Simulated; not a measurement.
Crystal: CaC2.

```
Ca C
1.0
    -1.34241    3.25236    3.68346
     1.34241   -3.25236    3.68346
     1.34241    3.25236   -3.68346
Ca C
2 4
Direct
  0.29400 0.29400 0.00000
  0.70600 0.70600 0.00000
  0.11219 0.50000 0.61219
  0.88781 0.50000 0.38781
  0.76753 0.00000 0.76753
  0.23247 0.00000 0.23247
```

The cell comes from a database or a generator and needn't be the stable form of this composition.

```yaml
Program: an electronic-structure code
Task: single point
Functional: PBE
Potentials_or_basis: built-in PAW
Cutoff: "420 eV (not typed: the program's choice for these potentials)"
k_mesh: 11 × 11 × 11
Occupations: fermi-dirac, width 0.05 eV
Spin: no spin polarisation
```

On this cell: pressure -0.8 GPa; largest force 0.545 eV/Å; band gap on the k mesh none (metal or under the smearing width).

The same run follows on a disturbed copy (atoms moved at random, drawn with an rms of 0.05 Å):

```xyz
6
Lattice="-1.3424 3.2524 3.6835 1.3424 -3.2524 3.6835 1.3424 3.2524 -3.6835" Properties=species:S:1:pos:R:3 pbc="T T T"
Ca   -0.0240   -0.0428    2.1854
Ca   -0.0404    0.0091    5.1651
C     1.2788    0.7159   -0.0800
C    -0.0460    2.5268    3.7093
C     0.0141    4.9249    0.0790
C    -0.0093    1.4596   -0.0118
```

**Question.** What changes?

**Answer.** The energy (extrapolated to zero smearing) moves by +36.0 meV/atom; pressure 0.1 GPa; largest force 2.195 eV/Å; band gap on the k mesh none (metal or under the smearing width).

Forces in eV/Å, atoms in the order of the input:
```
Ca   0.073  0.140 -0.298
Ca   0.145 -0.381  0.272
C    1.210 -0.244  0.845
C    0.651 -2.094 -0.101
C   -0.932  1.695 -0.499
C   -1.147  0.883 -0.219
```

Stress tensor (GPa, compression positive):
```
 0.68 -0.22 -0.18
-0.22 -0.61  0.91
-0.18  0.91  0.08
```

Cost: of two timed runs behind this (PBE single point; inputs of 6 atoms), the shorter needed 24 s of wall time and the longer 96 s, on 2 threads of Intel Xeon at 2.5 GHz (Skylake/Cascade Lake). Launch command: `dft run input.yaml --threads 2 --pin off --max-ram 5120MiB --backend cpu --events-out ev --progress --plain --runs-dir out`. The hosts were shared, so the times are rough. The program was a development build.
